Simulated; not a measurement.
# BaF2 (Frankdicksonite) (Fm-3m): further runs, part 2 of 2

Earlier steps stand in the parts before.

**5. Band structure, PBEsol0**

The input, input.yaml:

```yaml
crystal:
  lattice:
    - [0.0, 3.10005, 3.10005]
    - [3.10005, 0.0, 3.10005]
    - [3.10005, 3.10005, 0.0]
  atoms:
    - { symbol: Ba, position: [0.0, 0.0, 0.0] }
    - { symbol: F, position: [0.75, 0.75, 0.75] }
    - { symbol: F, position: [0.25, 0.25, 0.25] }
hamiltonian:
  xc: { exchange: pbesol, correlation: pbesol, exx: { coeff: 0.25 } }
  pseudopotentials: { kind: paw }
kpoints:
  mp_grid: { grid: [4, 4, 4] }
  band_path:
    path:
      - [[0.0, 0.0, 0.0], [0.5, 0.0, 0.5], [0.5, 0.25, 0.75], [0.375, 0.375, 0.75], [0.0, 0.0, 0.0], [0.5, 0.5, 0.5], [0.625, 0.25, 0.625], [0.5, 0.25, 0.75], [0.5, 0.5, 0.5], [0.375, 0.375, 0.75]]
      - [[0.625, 0.25, 0.625], [0.5, 0.0, 0.5]]
    npoints: 4
scf:
  occupations: { method: fermi_dirac, width: 0.05 }
  n_extra_bands: 7
output:
  forces: true
  stress: true
  eigenvalues: true
  fatbands: false
```

Potentials or basis: built-in PAW.

On the command line:

```
dft run input.yaml --threads 2 --pin off --max-ram 5632MiB --backend cpu --events-out ev --progress --plain --runs-dir out
```

The program printed:

```text
Warning: output.stress: scf.convergence.dr2_threshold = 1e-7 eV (the SCF's general default) is looser than the 3e-10 eV advised for a printed stress (1e-10 eV for each atom of the cell: 3). What an SCF threshold leaves in a stress goes as its square root, and in the free energy as the threshold itself, and one threshold admits the most on a small cell: of the crystals measured, under no hybrid functional and no lock of the moments, on runs that ended without the residual-converged pass, on stresses that held no estimate of that error, the worst erred by over 100 MPa in a component at 1e-7 eV an atom and by under 5 at 1e-10. Set scf.convergence.dr2_threshold to 3e-10 eV or tighter. The threshold is an SCF's pass mark: one that does not reach it within its budget of iterations ends unconverged, or closes short of it on a stop that the run arms, and scf.convergence.dr2_threshold's page says what that costs each kind of run
Warning: output.stress: scf.exx.energy_threshold = 1e-6 eV is looser than the 3e-8 eV advised for a stress under a hybrid functional (1e-8 eV for each atom of the cell: 3). Every SCF of the exchange loop can meet its threshold on dr2 while the loop round them stops early: no threshold on dr2 bounds what that leaves in the stress. Set scf.exx.energy_threshold to 3e-8 eV or tighter. The threshold is the loop's pass mark: a loop that does not reach it within its budget of cycles ends unconverged, and scf.exx.energy_threshold's page has the law
Warning: RAYON_NUM_THREADS=2 ignored (pool sized by the plan → 2); use --threads N
scf.n_extra_bands = 7 over 12 filled bands (N_el = 24.0): the run solves 19 bands
Engine: dft, aarch64-unknown-linux-gnu
Pseudopotentials: kind: paw
Pseudopotential: Ba, paw, valence charge 10, recommended cutoff 420 eV (normal), Ba.paw
Pseudopotential: F, paw, valence charge 7, recommended cutoff 420 eV (normal), F.paw
Functional definition: unnamed
  parameter a_1 = 0.25
  exchange = (1 - a_1)*pbe_x(mu = 0.12345679012345678) + a_1*exact_x
  correlation = pbe_c(beta = 0.046)
Crystal: 3 atoms, lattice volume = 59.585 Å³
Basis set: ecut = 420 eV, 1211 PW (Γ), exchange–correlation on 60×60×60 points (8 copies of the dense FFT grid, shifted against one another)
Bands: 19, of which v1, the nominal top of the filled ones, is band 12 counted from 1 (11 counted from 0)
Symmetry: 48 space group operations
Space group: Fm-3m (ITA 225), of the structure as read, at distance tolerance 3.9e-5 Å
k-points: 8 of 64
Non-local potential: Ba, projectors of the file, l = 0: 3, l = 1: 2, l = 2: 2, l = 3: 2
Non-local potential: F, projectors of the file, l = 0: 2, l = 1: 2, l = 2: 1
PAW form: soft (Blöchl's): semilocal exchange-correlation on the pseudo side does not see the compensation charge
PAW frozen core: Ba, regenerated for the run's functional, and the local potential with it (the file was generated under x = pbe(κ = 0.804, μ = 0.2195149727645171), c = pbe(β = 0.06672455060314922))
PAW frozen core: F, regenerated for the run's functional, and the local potential with it (the file was generated under x = pbe(κ = 0.804, μ = 0.2195149727645171), c = pbe(β = 0.06672455060314922))
PAW one-centre angular grid: Ba, 194 points (default); XC on 64 Gauss nodes
PAW one-centre angular grid: F, 110 points (default); XC on 64 Gauss nodes
Initial density: superposition of atomic densities (neutral atoms: chi_scale 0, normalization atom), corrected by the library's trained network
Initial wavefunctions: pseudopotential atomic-orbital guess
Functional: x = pbesol(κ = 0.804, μ = 0.12345679012345678), c = pbesol(β = 0.046), warm-up for x = 0.75 pbesol(κ = 0.804, μ = 0.12345679012345678) + 0.25 exact, c = pbesol(β = 0.046)
SCF iter   1: F=—  HF=-7469.625446 eV  |F-HF|=—  |Δ(HF+E_count)|=         —  Δρ=1.27e-2  dr2=6.21e-2  ethr=1.77e-3  ⟨swp⟩=14.8  Hψ=993  notcnv=0
preconditioner: auto → none  [insulator: Δε(μ)=6.502 eV  Ē_g=17.686 eV  σ=0.050 eV  W_gap=1.00  n_scr=14 (ndim 8)  ℏωp=23.6 eV  f_vac=0.138  D(μ)=0.00/eV (n_scr^D=0)]
SCF iter   2: F=—  HF=-7469.616062 eV  |F-HF|=—  |Δ(HF+E_count)|=   9.38e-3  Δρ=7.80e-3  dr2=2.29e-2  ethr=2.59e-4  ⟨swp⟩=4.6  Hψ=454  notcnv=0
iter 3 solved again at ethr=3.90e-7 eV; its pass at ethr=9.52e-5 eV (dr2=9.37e-5 eV) is discarded
SCF iter   3: F=-7469.609666 eV  HF=-7469.609574 eV  |F-HF|=9.21e-5  |Δ(HF+E_count)|=   6.49e-3  Δρ=4.56e-4  dr2=8.17e-5  ethr=3.90e-7  ⟨swp⟩=5.1  Hψ=777  notcnv=0
eigensolver tolerance schedule: the retry pair's looser diagonalisation over-reported the residual by 0.15 of it (diagonalisation noise at 0.15 of the residual, at the tolerance the schedule requests for it); recorded, not acted on — ethr = c·dr2/N_el stays at c = 1.0e-1
SCF 1 stopped early in 3 iterations: F = -7469.609666 eV  dr2 = 8.17e-5
Initial density: handed on by an earlier stage of this run
Initial wavefunctions: those handed on with the density
Functional: x = 0.75 pbesol(κ = 0.804, μ = 0.12345679012345678) + 0.25 exact, c = pbesol(β = 0.046)
Frozen-core exchange: fock
SCF iter   1: F=—  HF=-7502.501577 eV  |F-HF|=—  |Δ(HF+E_count)|=         —  Δρ=1.04e-2  dr2=7.98e-2  ethr=3.40e-6  ⟨swp⟩=11.2  Hψ=842  notcnv=0
preconditioner: auto → none  [insulator: Δε(μ)=9.618 eV  Ē_g=21.418 eV  σ=0.050 eV  W_gap=1.00  n_scr=14 (ndim 8)  ℏωp=23.6 eV  f_vac=0.136  D(μ)=0.00/eV (n_scr^D=0)]
SCF iter   2: F=—  HF=-7502.479713 eV  |F-HF|=—  |Δ(HF+E_count)|=   2.19e-2  Δρ=7.24e-3  dr2=1.23e-2  ethr=3.40e-6  ⟨swp⟩=5.5  Hψ=600  notcnv=0
SCF iter   3: F=—  HF=-7502.485406 eV  |F-HF|=—  |Δ(HF+E_count)|=   5.69e-3  Δρ=2.21e-3  dr2=2.14e-3  ethr=3.40e-6  ⟨swp⟩=5.2  Hψ=506  notcnv=0
SCF iter   4: F=—  HF=-7502.484726 eV  |F-HF|=—  |Δ(HF+E_count)|=   6.79e-4  Δρ=1.05e-3  dr2=4.90e-4  ethr=3.40e-6  ⟨swp⟩=3.0  Hψ=271  notcnv=0
SCF iter   5: F=—  HF=-7502.485499 eV  |F-HF|=—  |Δ(HF+E_count)|=   7.73e-4  Δρ=8.27e-4  dr2=2.94e-4  ethr=1.39e-6  ⟨swp⟩=4.1  Hψ=357  notcnv=0
SCF iter   6: F=-7502.485405 eV  HF=-7502.485407 eV  |F-HF|=1.58e-6  |Δ(HF+E_count)|=   9.22e-5  Δρ=3.37e-5  dr2=1.51e-6  ethr=1.14e-6  ⟨swp⟩=3.0  Hψ=299  notcnv=0
SCF 2 stopped early in 6 iterations: F = -7502.485405 eV  dr2 = 1.51e-6
hybrid outer 1: dexx = +1.081e-2 eV, tail = 1.48e-5 eV
Frozen-core exchange: fock
SCF iter   1: F=—  HF=-7502.485583 eV  |F-HF|=—  |Δ(HF+E_count)|=         —  Δρ=5.66e-5  dr2=1.53e-6  ethr=3.09e-7  ⟨swp⟩=7.4  Hψ=501  notcnv=0
preconditioner: auto → none  [insulator: Δε(μ)=9.423 eV  Ē_g=21.246 eV  σ=0.050 eV  W_gap=1.00  n_scr=14 (ndim 8)  ℏωp=23.6 eV  f_vac=0.143  D(μ)=0.00/eV (n_scr^D=0)]
SCF iter   2: F=—  HF=-7502.485583 eV  |F-HF|=—  |Δ(HF+E_count)|=   1.40e-7  Δρ=1.42e-5  dr2=5.81e-8  ethr=5.69e-9  ⟨swp⟩=4.4  Hψ=333  notcnv=0
SCF iter   3: F=-7502.485583 eV  HF=-7502.485583 eV  |F-HF|=7.27e-9  |Δ(HF+E_count)|=   1.75e-7  Δρ=3.75e-6  dr2=9.65e-9  ethr=1.52e-10  ⟨swp⟩=5.4  Hψ=498  notcnv=0  defer=1
SCF 3 converged in 3 iterations: F = -7502.485583 eV  dr2 = 9.65e-9
  Residual-converged pass: ⟨swp⟩=3.2  Hψ=301  notcnv=0  max |occ|·‖R‖ = 2.3e-6 eV (tolerance 2.4e-6 eV)  dr2=9.57e-9  dr2_onsite=1.44e-10  max |Δocc| = 0.0e0
hybrid outer 2: dexx = +2.475e-7 eV, tail = 2.55e-8 eV, Δε = 1.95e-3 eV (about 9.42e-5 eV left of the loop's levels)
NSCF: frozen V_eff on 42 k-points
hybrid SCF converged: 2 outer / 9 inner (+3 warm-up), last move |dexx| = 2.47e-7 eV, tail = 2.55e-8 eV
Stability not checked: this state was not tested for a lower state beside it, because the functional holds exact exchange (a hybrid, or Hartree-Fock), whose exchange loop this test does not read (fock_operator; see scf.lower_state_search)
Free energy (F): -7502.485583 eV
Frozen-core exchange: fock
Harris-Foulkes:  -7502.485583 eV  (|F-HF|=7.27e-9)
Internal energy: -7502.485583 eV  (E = F + TS)
E sigma→0 (E₀):  -7502.485583 eV
Fermi energy:    5.852603 eV
--- Per-component energies (eV) ---
  E_band       = -158.561260
  E_kinetic    = 586.157037
  E_local      = -1553.181875  (includes V_loc(G=0)·N_el)
  E_nonlocal   = 202.965077
  E_hartree    = 587.455995
  E_xc         = -252.256653
  E_vxc        = -263.797204  (∫ρ·V_xc dr)
  E_exx        = -82.351635  (= α·E_x^exact, valence–valence)
  E_paw        = -5552.309408  (= ΣΔE_a)
  E_vpaw       = -140.913676  (= ΣTr[D̂ρ^β])
  E_aug_tail   = 0.004061  (compensation charges beyond the density's cutoff)
  E_ewald      = -1438.941011
  E_core_change = -0.027171  (= ΣΔE_core)
  E_smearing   = -0.000000  (= −TS)
  E_closure    = -0.000001  (closes the sum)
  Σ components = -7502.485583   (vs F -7502.485583, Δ=9.09e-13)
--- Forces (eV/Å), atoms counted from 1 ---
  atom   1  Ba    -0.00000000     0.00000000    -0.00000000
  atom   2  F      0.00000000    -0.00000000     0.00000000
  atom   3  F     -0.00000000     0.00000000    -0.00000000
  max |Σ_I F_I| component: 9.25e-18 eV/Å
--- Stress (GPa, compression-positive) ---
       -2.109930      -0.000000       0.000000
        0.000000      -2.109930       0.000000
       -0.000000      -0.000000      -2.109930
  P = ⅓ Tr σ = -2.1099 GPa (-21.099 kbar)
--- Band table (eV; the first three rows and the last of 8) ---
  k-point 0: bands = ["-22.8945", "-19.3740", "-19.2075", "-6.5679", "-6.5679", "-6.5679", "-0.5274", "-0.5274", "-0.5274", "0.9562", "0.9562", "0.9562", "10.4893", "13.1671", "13.1671", "15.5330", "15.5330", "15.5330", "17.4661"]
  k-point 1: bands = ["-22.7547", "-19.4477", "-19.3533", "-6.6806", "-6.6706", "-6.6706", "-0.2937", "-0.2937", "0.0794", "0.6172", "0.9048", "0.9048", "11.6728", "13.1324", "13.1324", "14.8139", "15.5855", "15.5855", "16.6248"]
  k-point 2: bands = ["-22.5976", "-19.6198", "-19.4186", "-6.7691", "-6.7671", "-6.7671", "-0.0942", "-0.0942", "0.3394", "0.6990", "0.8906", "0.8906", "13.0620", "13.1574", "13.1574", "13.3139", "15.7254", "15.7254", "17.7195"]
  k-point 7: bands = ["-22.4876", "-19.5999", "-19.5999", "-7.0718", "-6.7140", "-6.7140", "-0.2514", "0.5060", "0.7053", "0.7053", "0.7143", "0.8037", "11.3097", "13.8029", "13.8688", "13.8688", "16.1556", "17.4163", "17.4163"]
```

Run time: 1.9 min. Hardware: 2 threads of Arm Neoverse V1, shared host; peak memory 0.76 GiB.

What came out:

| Property | Result |
| --- | --- |
| Free energy | -7502.4856 eV |
| Pressure | -2.1 GPa |
| Band gap on the k mesh | 9.42 eV, indirect (least direct gap 9.53 eV) |
| Band gap along the path | 9.44 eV, indirect (least direct gap 9.53 eV) |

Levels at the corners of the path, in eV from the valence-band top:
```csv
point,band 10,band 11,band 12,band 13,band 14,band 15
Γ,-0.10,-0.10,-0.10,9.44,12.11,12.11
X,-0.29,-0.29,-0.19,9.97,11.92,13.73
W,-0.35,-0.34,-0.25,10.26,12.75,12.81
K,-0.32,-0.26,-0.18,10.25,12.29,12.88
Γ,-0.10,-0.10,-0.10,9.44,12.11,12.11
L,-0.36,-0.16,-0.16,12.01,12.10,12.10
U,-0.32,-0.26,-0.18,10.25,12.29,12.88
W,-0.35,-0.34,-0.25,10.26,12.75,12.81
L,-0.36,-0.16,-0.16,12.01,12.10,12.10
K,-0.32,-0.26,-0.18,10.25,12.29,12.88
U,-0.32,-0.26,-0.18,10.25,12.29,12.88
X,-0.29,-0.29,-0.19,9.97,11.92,13.73
```

Caveat: the k mesh is coarse (spacing up to 0.44 Å⁻¹), so the values aren't converged, least of all with exact exchange; spin-orbit coupling is left out, which moves the levels of the heavy elements; the PAW data sets come from PBE, with cores solved anew for the run's functional, which leaves a small shift of forces and pressure; the thresholds are loose for stress.

**6. Band structure, B3LYP**

Edit input.yaml of step 5 so:

```diff
@@ -10,3 +10,3 @@
 hamiltonian:
-  xc: { exchange: pbesol, correlation: pbesol, exx: { coeff: 0.25 } }
+  xc: b3lyp
   pseudopotentials: { kind: paw }
```

Potentials or basis: built-in PAW.

On the command line:

```
dft run input.yaml --threads 2 --pin off --max-ram 5632MiB --backend cpu --events-out ev --progress --plain --runs-dir out
```

It took 1.9 min on 2 threads of Arm Neoverse V1, shared host; peak memory 0.76 GiB.

It converged, with:

```yaml
Free_energy: -7593.8083 eV
Pressure: 1.8 GPa
Band_gap_on_the_k_mesh: 9.00 eV, indirect (least direct gap 9.11 eV)
Band_gap_along_the_path: 9.01 eV, indirect (least direct gap 9.11 eV)
```

Levels at the corners of the path, in eV from the valence-band top:
```csv
point,band 9,band 10,band 11,band 12,band 13,band 14,band 15,band 16
Γ,-1.52,-0.10,-0.10,-0.10,9.01,11.68,11.68,14.02
X,-0.38,-0.29,-0.29,-0.18,9.51,11.53,13.24,14.63
W,-0.34,-0.34,-0.32,-0.24,9.79,12.26,12.41,12.41
K,-0.50,-0.31,-0.24,-0.17,9.79,11.89,12.39,13.22
Γ,-1.52,-0.10,-0.10,-0.10,9.01,11.68,11.68,14.02
L,-0.69,-0.35,-0.16,-0.16,11.59,11.63,11.63,11.79
U,-0.50,-0.31,-0.24,-0.17,9.79,11.89,12.39,13.22
W,-0.34,-0.34,-0.32,-0.24,9.79,12.26,12.41,12.41
L,-0.69,-0.35,-0.16,-0.16,11.59,11.63,11.63,11.79
K,-0.50,-0.31,-0.24,-0.17,9.79,11.89,12.39,13.22
U,-0.50,-0.31,-0.24,-0.17,9.79,11.89,12.39,13.22
X,-0.38,-0.29,-0.29,-0.18,9.51,11.53,13.24,14.63
```

Caveat: the k mesh is coarse (spacing up to 0.44 Å⁻¹), so the values aren't converged, least of all with exact exchange; spin-orbit coupling is left out, which moves the levels of the heavy elements; the PAW data sets come from PBE, with cores solved anew for the run's functional, which leaves a small shift of forces and pressure; the thresholds are loose for stress.

**7. The runs side by side**

| task | level | k mesh | smearing | points for each segment of the path | mesh quality | gap on the mesh (eV) | pressure (GPa) |
| --- | --- | --- | --- | --- | --- | --- | --- |
| phonons | LDA | 6 × 6 × 6 | fixed | - | not flagged | 6.48 | - |
| Born charges and dielectric tensor | LDA | 8 × 8 × 8 | fixed | - | not flagged | 6.45 | - |
| phonons | PBE | 6 × 6 × 6 | fixed | - | not flagged | 6.85 | - |
| band structure | PBEsol0 | 4 × 4 × 4 | fermi-dirac 0.05 eV | 4 | coarse | 9.42 | -2.1 |
| band structure | B3LYP | 4 × 4 × 4 | fermi-dirac 0.05 eV | 4 | coarse | 9.00 | 1.8 |

Alike in all rows: potentials or basis built-in PAW; no spin polarisation; cell as given; cutoff (eV) 420.

Caveats: some runs use coarse meshes; spin-orbit coupling is left out, which moves the levels of the heavy elements; the PAW data sets come from PBE, with cores solved anew for the run's functional, which leaves a small shift of forces and pressure (some runs); the thresholds are loose for stress (some runs).

Total energies depend on the potentials used, so only differences within one code and one set of settings carry meaning.
